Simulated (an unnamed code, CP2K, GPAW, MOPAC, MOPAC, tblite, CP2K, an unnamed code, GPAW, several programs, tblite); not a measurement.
# WO3 from cheap methods to r2SCAN

Aim: run WO3 through methods of unlike cost and see what each gets.

Program: MOPAC, tblite, CP2K, the unnamed code, GPAW (versions at each run). Level of theory: no spin polarisation, static lattice; gaps from single points on the cell relaxed beforehand with r²SCAN. These are calculated values, not measurements.

### 1 The system as given

The structure is tetragonal, space group P4/nmm (No. 129). Conventional cell: a = 5.300 Å, b = 5.300 Å, c = 3.969 Å, α = 90.00°, β = 90.00°, γ = 90.00°. W (site symmetry 4mm) has 6 O at 1.74 to 2.23 Å in its first shell of neighbours. O (site symmetry 2/m) has 2 W at 1.89 Å in its first shell of neighbours. O (site symmetry 4mm) is surrounded by 2 W at 1.74 to 2.23 Å.

Structure file:

```
W O
1.0
     5.30049    0.00000    0.00000
     0.00000    5.30049    0.00000
     0.00000    0.00000    3.96941
W O
2 6
Cartesian
  2.6502 0.0000 3.6917
  0.0000 2.6502 0.2777
  1.3251 3.9754 0.0000
  3.9754 3.9754 0.0000
  3.9754 1.3251 0.0000
  1.3251 1.3251 0.0000
  2.6502 0.0000 1.9525
  0.0000 2.6502 2.0169
```

### 2 PM6 (semi-empirical, MOPAC 23.2.5)

The gap of PM6 and PM7 is a difference of Hartree-Fock-like orbital energies, with no screening; it often comes out too large, and it hangs on the parameters.

run.mop

```
PM6 1SCF GRADIENTS AUX(PRECISION=6) THREADS=1
crystal as a cluster of 2x2x3 conventional cells

W 2.650246 1 0.000000 1 3.691710 1
W 0.000000 1 2.650246 1 0.277702 1
O 1.325123 1 3.975368 1 0.000000 1
O 3.975368 1 3.975368 1 0.000000 1
O 3.975368 1 1.325123 1 0.000000 1
O 1.325123 1 1.325123 1 0.000000 1
O 2.650246 1 0.000000 1 1.952532 1
O 0.000000 1 2.650246 1 2.016880 1
W 2.650246 1 0.000000 1 7.661122 1
W 0.000000 1 2.650246 1 4.247115 1
O 1.325123 1 3.975368 1 3.969412 1
O 3.975368 1 3.975368 1 3.969412 1
O 3.975368 1 1.325123 1 3.969412 1
O 1.325123 1 1.325123 1 3.969412 1
O 2.650246 1 0.000000 1 5.921944 1
O 0.000000 1 2.650246 1 5.986293 1
W 2.650246 1 0.000000 1 11.630534 1
W 0.000000 1 2.650246 1 8.216527 1
O 1.325123 1 3.975368 1 7.938825 1
O 3.975368 1 3.975368 1 7.938825 1
O 3.975368 1 1.325123 1 7.938825 1
O 1.325123 1 1.325123 1 7.938825 1
O 2.650246 1 0.000000 1 9.891357 1
O 0.000000 1 2.650246 1 9.955705 1
W 2.650246 1 5.300491 1 3.691710 1
W 0.000000 1 7.950737 1 0.277702 1
O 1.325123 1 9.275859 1 0.000000 1
O 3.975368 1 9.275859 1 0.000000 1
O 3.975368 1 6.625614 1 0.000000 1
O 1.325123 1 6.625614 1 0.000000 1
O 2.650246 1 5.300491 1 1.952532 1
O 0.000000 1 7.950737 1 2.016880 1
W 2.650246 1 5.300491 1 7.661122 1
W 0.000000 1 7.950737 1 4.247115 1
O 1.325123 1 9.275859 1 3.969412 1
O 3.975368 1 9.275859 1 3.969412 1
O 3.975368 1 6.625614 1 3.969412 1
O 1.325123 1 6.625614 1 3.969412 1
O 2.650246 1 5.300491 1 5.921944 1
O 0.000000 1 7.950737 1 5.986293 1
W 2.650246 1 5.300491 1 11.630534 1
W 0.000000 1 7.950737 1 8.216527 1
O 1.325123 1 9.275859 1 7.938825 1
O 3.975368 1 9.275859 1 7.938825 1
O 3.975368 1 6.625614 1 7.938825 1
O 1.325123 1 6.625614 1 7.938825 1
O 2.650246 1 5.300491 1 9.891357 1
O 0.000000 1 7.950737 1 9.955705 1
W 7.950737 1 0.000000 1 3.691710 1
W 5.300491 1 2.650246 1 0.277702 1
O 6.625614 1 3.975368 1 0.000000 1
O 9.275859 1 3.975368 1 0.000000 1
O 9.275859 1 1.325123 1 0.000000 1
O 6.625614 1 1.325123 1 0.000000 1
O 7.950737 1 0.000000 1 1.952532 1
O 5.300491 1 2.650246 1 2.016880 1
W 7.950737 1 0.000000 1 7.661122 1
W 5.300491 1 2.650246 1 4.247115 1
O 6.625614 1 3.975368 1 3.969412 1
O 9.275859 1 3.975368 1 3.969412 1
O 9.275859 1 1.325123 1 3.969412 1
O 6.625614 1 1.325123 1 3.969412 1
O 7.950737 1 0.000000 1 5.921944 1
O 5.300491 1 2.650246 1 5.986293 1
W 7.950737 1 0.000000 1 11.630534 1
W 5.300491 1 2.650246 1 8.216527 1
O 6.625614 1 3.975368 1 7.938825 1
O 9.275859 1 3.975368 1 7.938825 1
O 9.275859 1 1.325123 1 7.938825 1
O 6.625614 1 1.325123 1 7.938825 1
O 7.950737 1 0.000000 1 9.891357 1
O 5.300491 1 2.650246 1 9.955705 1
W 7.950737 1 5.300491 1 3.691710 1
W 5.300491 1 7.950737 1 0.277702 1
O 6.625614 1 9.275859 1 0.000000 1
O 9.275859 1 9.275859 1 0.000000 1
O 9.275859 1 6.625614 1 0.000000 1
O 6.625614 1 6.625614 1 0.000000 1
O 7.950737 1 5.300491 1 1.952532 1
O 5.300491 1 7.950737 1 2.016880 1
W 7.950737 1 5.300491 1 7.661122 1
W 5.300491 1 7.950737 1 4.247115 1
O 6.625614 1 9.275859 1 3.969412 1
O 9.275859 1 9.275859 1 3.969412 1
O 9.275859 1 6.625614 1 3.969412 1
O 6.625614 1 6.625614 1 3.969412 1
O 7.950737 1 5.300491 1 5.921944 1
O 5.300491 1 7.950737 1 5.986293 1
W 7.950737 1 5.300491 1 11.630534 1
W 5.300491 1 7.950737 1 8.216527 1
O 6.625614 1 9.275859 1 7.938825 1
O 9.275859 1 9.275859 1 7.938825 1
O 9.275859 1 6.625614 1 7.938825 1
O 6.625614 1 6.625614 1 7.938825 1
O 7.950737 1 5.300491 1 9.891357 1
O 5.300491 1 7.950737 1 9.955705 1
Tv 10.600982 1 0.000000 1 0.000000 1
Tv 0.000000 1 10.600982 1 0.000000 1
Tv 0.000000 1 0.000000 1 11.908237 1
```

On the command line:

```
$ mopac run.mop
```

Output (excerpt; [...] marks lines left out):

```text
[...]
           Empirical Formula: O72 W24  =    96 atoms
[...]
     SCF FIELD WAS ACHIEVED
[...]
                                                       MOPAC v23.2.5 Linux
          FINAL HEAT OF FORMATION =      -4335.57239 KCAL/MOL =  -18140.03490 KJ/MOL
          H.o.F. per unit cell    =       -180.64885 KCAL, for 24 unit cells, unit cell = O3 W1
          GRADIENT NORM           =       1149.63445          =       117.33407 PER ATOM
          IONIZATION POTENTIAL    =          1.973927 EV
          HOMO LUMO ENERGIES (EV) =         -1.974  4.562
          NO. OF FILLED LEVELS    =        288
          MOLECULAR WEIGHT        =       5564.3568         POINT GROUP:  C1
          VOLUME OF UNIT CELL     =       1338.257 CUBIC ANGSTROMS
          DENSITY                 =          6.904 GRAMS/CC
                              A   =         10.601 ANGSTROMS
                              B   =         10.601 ANGSTROMS
                              C   =         11.908 ANGSTROMS
[...]
                             CARTESIAN COORDINATES
   1    W        2.650246000     0.000000000     3.691710000
   2    W        0.000000000     2.650246000     0.277702000
   3    O        1.325123000     3.975368000     0.000000000
   4    O        3.975368000     3.975368000     0.000000000
   5    O        3.975368000     1.325123000     0.000000000
   6    O        1.325123000     1.325123000     0.000000000
   7    O        2.650246000     0.000000000     1.952532000
   8    O        0.000000000     2.650246000     2.016880000
   9    W        2.650246000     0.000000000     7.661122000
  10    W        0.000000000     2.650246000     4.247115000
  11    O        1.325123000     3.975368000     3.969412000
  12    O        3.975368000     3.975368000     3.969412000
  13    O        3.975368000     1.325123000     3.969412000
[...]
              NET ATOMIC CHARGES AND DIPOLE CONTRIBUTIONS
  ATOM NO.   TYPE          CHARGE      No. of ELECS.   s-Pop       p-Pop       d-Pop
    1          W           0.593920        5.4061     0.84652     1.64992     2.90965
    2          W           0.593990        5.4060     0.84651     1.64988     2.90962
    3          O          -0.222782        6.2228     1.55400     4.66878
    4          O          -0.222666        6.2227     1.55402     4.66865
    5          O          -0.222584        6.2226     1.55406     4.66852
    6          O          -0.223078        6.2231     1.55394     4.66914
    7          O          -0.147903        6.1479     1.59112     4.55678
    8          O          -0.147853        6.1479     1.59113     4.55673
    9          W           0.593920        5.4061     0.84652     1.64992     2.90965
   10          W           0.593990        5.4060     0.84651     1.64988     2.90962
   11          O          -0.222782        6.2228     1.55400     4.66878
   12          O          -0.222666        6.2227     1.55402     4.66865
[...]
 * JOB ENDED NORMALLY *
[...]
```

Hardware: 1 thread of Arm Neoverse V2, shared host.

Gap 6.54 eV. The 96 atoms of the cluster fold only a few k-points onto the zone centre, so gap and energy may not be converged in the cluster's size.

### 3 GFN1-xTB (tight binding, tblite 0.8.0)

run.py

```python
import json
from ase import Atoms
from ase.build import make_supercell
from ase.units import Bohr, GPa, Hartree
from tblite.interface import Calculator

atoms = Atoms(['W', 'W', 'O', 'O', 'O', 'O', 'O', 'O'],
              cell=[[5.30049104, 0.0, 0.0], [0.0, 5.30049104, 0.0], [0.0, 0.0, 3.96941233]],
              scaled_positions=[[0.5, 0.0, 0.930039393], [0.0, 0.5, 0.069960607], [0.25, 0.75, 0.0], [0.75, 0.75, 0.0], [0.75, 0.25, 0.0], [0.25, 0.25, 0.0], [0.5, 0.0, 0.491894439], [0.0, 0.5, 0.508105561]],
              pbc=True)
cluster = make_supercell(atoms, [[2, 0, 0], [0, 2, 0], [0, 0, 3]])
calc = Calculator('GFN1-xTB', cluster.numbers, cluster.positions / Bohr, lattice=cluster.cell[:] / Bohr, periodic=cluster.pbc)
calc.set('temperature', 0.02 / Hartree)
calc.set('max-iter', 150)
res = calc.singlepoint()
levels = res.get('orbital-energies') * Hartree
nv = round(res.get('orbital-occupations').sum() / 2)
cells = len(cluster) // len(atoms)
out = {'energy_per_cell': res.get('energy') * Hartree / cells, 'homo': levels[nv - 1], 'lumo': levels[nv],
       'stress': (-res.get('virial') * Hartree / cluster.get_volume() / GPa).tolist(), 'charges': res.get('charges')[:len(atoms)].tolist(), 'electrons': 2 * nv / cells}
json.dump(out, open('results.json', 'w'))
for key, value in out.items():
    print(key, value)
```

On the command line:

```
$ python run.py
```

Output:

```text
------------------------------------------------------------
  cycle        total energy    energy error   density error
------------------------------------------------------------
      1     -366.5222145831  -3.6752205E+02   1.5597573E+00
      2     -386.8984681186  -2.0376254E+01   8.5245120E-01
      3     -395.5050417649  -8.6065736E+00   4.4262747E-01
      4     -395.1279684680   3.7707330E-01   2.9526908E-01
      5     -396.6979963167  -1.5700278E+00   9.0985730E-03
      6     -396.6990847467  -1.0884300E-03   9.0123285E-03
      7     -396.7005665570  -1.4818104E-03   6.8143829E-04
      8     -396.7005713054  -4.7483187E-06   3.2839815E-04
      9     -396.7005767736  -5.4682725E-06   1.7866761E-04
     10     -396.7005772832  -5.0956697E-07   6.4038710E-05
     11     -396.7005773768  -9.3575864E-08   2.8434359E-05
     12     -396.7005773849  -8.0837594E-09   1.4573065E-05
------------------------------------------------------------

energy_per_cell -899.564378942406
homo -17.305923629287967
lumo -16.020154773549976
stress [[9.877609008806775, -5.12509446345457e-05, 4.371936870645012e-05], [-5.125094463509621e-05, 9.877608745630155, -1.9367027208091916e-05], [4.371936870628556e-05, -1.936702720785152e-05, 19.292808233499393]]
charges [1.5090675194836876, 1.5091945698059372, -0.5152593851094815, -0.5152520388771937, -0.5152594843572693, -0.5152668254198476, -0.47860111888700296, -0.47862027866453905]
electrons 48.0
```

Hardware: 1 thread of Arm Neoverse V2, shared host.

Gap 1.29 eV; pressure 13.0 GPa. The 96 atoms of the cluster fold only a few k-points onto the zone centre, so gap and energy may not be converged in the cluster's size.

Further single points at scaled volumes (the reference cell, shape and fractional coordinates held; logs not shown):

```
volume (Å³/atom)  energy (meV/atom, from the lowest)
           12.27                               179.6
           13.10                                56.8
           13.94                                 4.5
           14.78                                 0.0
           15.61                                45.3
```

No fit is made from these points.

### 4 GFN2-xTB (tight binding, tblite 0.8.0)

run.py

```python
import json
from ase import Atoms
from ase.build import make_supercell
from ase.units import Bohr, GPa, Hartree
from tblite.interface import Calculator

atoms = Atoms(['W', 'W', 'O', 'O', 'O', 'O', 'O', 'O'],
              cell=[[5.30049104, 0.0, 0.0], [0.0, 5.30049104, 0.0], [0.0, 0.0, 3.96941233]],
              scaled_positions=[[0.5, 0.0, 0.930039393], [0.0, 0.5, 0.069960607], [0.25, 0.75, 0.0], [0.75, 0.75, 0.0], [0.75, 0.25, 0.0], [0.25, 0.25, 0.0], [0.5, 0.0, 0.491894439], [0.0, 0.5, 0.508105561]],
              pbc=True)
cluster = make_supercell(atoms, [[2, 0, 0], [0, 2, 0], [0, 0, 3]])
calc = Calculator('GFN2-xTB', cluster.numbers, cluster.positions / Bohr, lattice=cluster.cell[:] / Bohr, periodic=cluster.pbc)
calc.set('temperature', 0.02 / Hartree)
calc.set('max-iter', 150)
res = calc.singlepoint()
levels = res.get('orbital-energies') * Hartree
nv = round(res.get('orbital-occupations').sum() / 2)
cells = len(cluster) // len(atoms)
out = {'energy_per_cell': res.get('energy') * Hartree / cells, 'homo': levels[nv - 1], 'lumo': levels[nv],
       'stress': (-res.get('virial') * Hartree / cluster.get_volume() / GPa).tolist(), 'charges': res.get('charges')[:len(atoms)].tolist(), 'electrons': 2 * nv / cells}
json.dump(out, open('results.json', 'w'))
for key, value in out.items():
    print(key, value)
```

On the command line:

```
$ python run.py
```

Output:

```text
------------------------------------------------------------
  cycle        total energy    energy error   density error
------------------------------------------------------------
      1     -318.1332550677  -3.1899442E+02   6.4236947E-01
      2     -279.8102811143   3.8322974E+01   7.0135465E-01
      3     -346.8353659457  -6.7025085E+01   4.6114569E-01
      4     -347.6525027032  -8.1713676E-01   3.6091631E-01
      5     -353.4085874330  -5.7560847E+00   1.4546584E-02
      6     -353.3191756996   8.9411733E-02   3.9635632E-02
      7     -353.4072438701  -8.8068171E-02   2.2305669E-02
      8     -353.4122178296  -4.9739595E-03   2.0375081E-02
      9     -353.4375591403  -2.5341311E-02   1.3150297E-02
     10     -353.4397563085  -2.1971682E-03   4.5435531E-03
     11     -353.4401046149  -3.4830644E-04   2.7014841E-03
     12     -353.4401889431  -8.4328206E-05   1.7507673E-03
     13     -353.4400659464   1.2299674E-04   1.5317026E-03
     14     -353.4401475564  -8.1610086E-05   1.8439789E-03
     15     -353.4402143165  -6.6760106E-05   4.5096716E-04
     16     -353.4402267711  -1.2454537E-05   1.5995845E-04
     17     -353.4402278766  -1.1054987E-06   7.6775124E-05
     18     -353.4402279075  -3.0964259E-08   7.6967025E-05
     19     -353.4402281051  -1.9753503E-07   5.1460778E-05
     20     -353.4402281521  -4.6993307E-08   4.7920717E-05
     21     -353.4402281683  -1.6224590E-08   3.4780603E-05
     22     -353.4402282041  -3.5771507E-08   1.6868260E-05
------------------------------------------------------------

energy_per_cell -801.4665405167902
homo -13.68876900918616
lumo -12.8202252114655
stress [[8.534717048263389, -6.057255900308743e-06, 2.3365973204273563e-06], [-6.0572559002924035e-06, 8.534717010194539, 7.724445591986997e-07], [2.336597320662466e-06, 7.724445591662825e-07, 10.117946999754402]]
charges [1.0759558435766816, 1.0759042236127185, -0.3659524047208096, -0.36595113522163736, -0.36595226187686114, -0.3659522143201186, -0.3440494178467588, -0.3440259860261563]
electrons 48.0
```

Gap 0.87 eV; pressure 9.1 GPa. The 96 atoms of the cluster fold only a few k-points onto the zone centre, so gap and energy may not be converged in the cluster's size.

Further single points at scaled volumes (the reference cell, shape and fractional coordinates held; logs not shown):

```
volume (Å³/atom)  energy (meV/atom, from the lowest)
           12.27                               218.3
           13.10                               106.9
           13.94                                40.9
           14.78                                 8.2
           15.61                                 0.0
```

A third-order Birch-Murnaghan fit gives V₀ = 15.53 Å³ an atom and B₀ = 66 GPa, with shape and fractional coordinates held.

### 5 PBE/DZVP (small basis, CP2K 2026.2)

A small atomic basis brings errors of its own in gap and pressure, and the grid adds noise to the pressure.

run.inp

```
&GLOBAL
 PROJECT run
 RUN_TYPE ENERGY_FORCE
 PRINT_LEVEL LOW
&END GLOBAL
&FORCE_EVAL
 METHOD QS
 STRESS_TENSOR ANALYTICAL
 &DFT
  BASIS_SET_FILE_NAME BASIS_MOLOPT
  POTENTIAL_FILE_NAME GTH_POTENTIALS
  &QS
   EXTRAPOLATION USE_GUESS
  &END QS
  &MGRID
   CUTOFF 500
   REL_CUTOFF 50
  &END MGRID
  &XC
   &XC_FUNCTIONAL PBE
   &END XC_FUNCTIONAL
  &END XC
  &KPOINTS
   SCHEME MONKHORST-PACK 5 5 5
   SYMMETRY F
   FULL_GRID F
  &END KPOINTS
  &SCF
   ADDED_MOS 14
   EPS_SCF 1e-6
   MAX_SCF 80
   &DIAGONALIZATION
   &END DIAGONALIZATION
   &MIXING
    METHOD BROYDEN_MIXING
    ALPHA 0.3
   &END MIXING
   &SMEAR
    METHOD FERMI_DIRAC
    ELECTRONIC_TEMPERATURE [K] 232
   &END SMEAR
   &PRINT
    &ITERATION_INFO
    &END ITERATION_INFO
   &END PRINT
  &END SCF
  &PRINT
   &BAND_STRUCTURE
    FILE_NAME bands.bs
    ADDED_MOS 6
    &KPOINT_SET
     UNITS B_VECTOR
     SPECIAL_POINT 0.00000000 0.00000000 0.00000000
     NPOINTS 0
    &END KPOINT_SET
    &KPOINT_SET
     UNITS B_VECTOR
     SPECIAL_POINT 0.00000000 0.50000000 0.00000000
     NPOINTS 0
    &END KPOINT_SET
    &KPOINT_SET
     UNITS B_VECTOR
     SPECIAL_POINT 0.50000000 0.50000000 0.00000000
     NPOINTS 0
    &END KPOINT_SET
    &KPOINT_SET
     UNITS B_VECTOR
     SPECIAL_POINT 0.00000000 0.00000000 0.50000000
     NPOINTS 0
    &END KPOINT_SET
    &KPOINT_SET
     UNITS B_VECTOR
     SPECIAL_POINT 0.00000000 0.50000000 0.50000000
     NPOINTS 0
    &END KPOINT_SET
    &KPOINT_SET
     UNITS B_VECTOR
     SPECIAL_POINT 0.50000000 0.50000000 0.50000000
     NPOINTS 0
    &END KPOINT_SET
    &KPOINT_SET
     UNITS B_VECTOR
     SPECIAL_POINT 0.25000000 0.00000000 0.00000000
     NPOINTS 0
    &END KPOINT_SET
    &KPOINT_SET
     UNITS B_VECTOR
     SPECIAL_POINT 0.00000000 0.25000000 0.00000000
     NPOINTS 0
    &END KPOINT_SET
    &KPOINT_SET
     UNITS B_VECTOR
     SPECIAL_POINT 0.00000000 0.00000000 0.25000000
     NPOINTS 0
    &END KPOINT_SET
    &KPOINT_SET
     UNITS B_VECTOR
     SPECIAL_POINT 0.25000000 0.25000000 0.00000000
     NPOINTS 0
    &END KPOINT_SET
    &KPOINT_SET
     UNITS B_VECTOR
     SPECIAL_POINT 0.25000000 0.00000000 0.25000000
     NPOINTS 0
    &END KPOINT_SET
    &KPOINT_SET
     UNITS B_VECTOR
     SPECIAL_POINT 0.00000000 0.25000000 0.25000000
     NPOINTS 0
    &END KPOINT_SET
    &KPOINT_SET
     UNITS B_VECTOR
     SPECIAL_POINT 0.25000000 0.25000000 0.25000000
     NPOINTS 0
    &END KPOINT_SET
   &END BAND_STRUCTURE
  &END PRINT
 &END DFT
 &SUBSYS
  &CELL
   A 5.30049104 0.00000000 0.00000000
   B 0.00000000 5.30049104 0.00000000
   C 0.00000000 -0.00000000 3.96941233
  &END CELL
  &COORD
   SCALED
   W 0.50000000 -0.00000000 0.93003939
   W 0.00000000 0.50000000 0.06996061
   O 0.25000000 0.75000000 -0.00000000
   O 0.75000000 0.75000000 -0.00000000
   O 0.75000000 0.25000000 -0.00000000
   O 0.25000000 0.25000000 -0.00000000
   O 0.50000000 0.00000000 0.49189444
   O 0.00000000 0.50000000 0.50810556
  &END COORD
  &KIND W
   BASIS_SET DZVP-MOLOPT-SR-GTH
   POTENTIAL GTH-PBE
  &END KIND
  &KIND O
   BASIS_SET DZVP-MOLOPT-SR-GTH
   POTENTIAL GTH-PBE
  &END KIND
 &END SUBSYS
 &PRINT
  &STRESS_TENSOR
  &END STRESS_TENSOR
  &FORCES
  &END FORCES
 &END PRINT
&END FORCE_EVAL
```

On the command line:

```
$ cp2k.psmp -i run.inp
```

Output (excerpt; [...] marks lines left out):

```text
[...]
 CP2K| version string:                                       CP2K version 2026.2
[...]
                             - Atoms:                                          8
[...]
                             - Spherical basis functions:                    130
[...]
 Number of electrons:                                                         64
[...]
     1 NoMix/Diag. 0.30E+00     1.79171908      -233.3318151001 -2.33E+02
[...]
    13 Broy./Diag. 0.30E+00     0.00000068      -232.9348204150 -6.07E-05
  *** SCF run converged in    13 steps ***
[...]
  Overlap energy of the core charge distribution:               0.00000180032508
  Self energy of the core charge distribution:               -453.93716539132703
  Core Hamiltonian energy:                                    115.32893994328593
  Hartree energy:                                             142.05627145386973
  Exchange-correlation energy:                                -36.38286821799403
  Electronic entropic energy:                                  -0.00000000318468
  Fermi energy:                                                 0.14714354572222
  Total energy:                                              -232.93482041502531
  Total energy (extrapolated to T->0):                       -232.93482041343299
[...]
 ENERGY| Total FORCE_EVAL ( QS ) energy [hartree]           -232.934816744758763
 FORCES| Atomic forces [hartree/bohr]
 FORCES|   Atom     x               y               z               |f|
 FORCES|      1 -8.27180162E-10 -4.32686019E-09  5.21497711E-03   5.21497711E-03
 FORCES|      2  8.18091844E-10  4.31779161E-09 -5.21498033E-03   5.21498033E-03
 FORCES|      3 -1.16318979E-08  2.38783788E-09 -9.46415146E-10   1.19121165E-08
 FORCES|      4  8.92456250E-09  5.36439964E-09  3.87386496E-09   1.11099698E-08
 FORCES|      5  1.21228608E-08 -1.89702701E-09 -9.00920209E-10   1.23034191E-08
 FORCES|      6 -8.65597012E-09 -5.09588006E-09  3.87385864E-09   1.07657138E-08
 FORCES|      7 -1.84288526E-10  2.08791162E-10 -3.22277534E-03   3.22277534E-03
 FORCES|      8  1.80589507E-10 -2.12203114E-10  3.22277317E-03   3.22277317E-03
 FORCES| Sum     7.46767919E-10  7.46849918E-10  5.04214958E-10
 FORCES| Total atomic force                                       1.17033322E-09
[...]
```

Wall time 23 s (2 threads of Arm Neoverse V2, shared host); peak memory 0.44 GiB.

Gap 0.52 eV; pressure 2.3 GPa.

Further single points at scaled volumes (the reference cell, shape and fractional coordinates held; logs not shown):

```
volume (Å³/atom)  energy (meV/atom, from the lowest)
           12.27                               207.0
           13.10                                52.7
           13.94                                 0.0
           14.78                                23.3
           15.61                                97.5
```

A third-order Birch-Murnaghan fit gives V₀ = 14.07 Å³ an atom and B₀ = 224 GPa, with shape and fractional coordinates held.

[end of part 1 of 2]
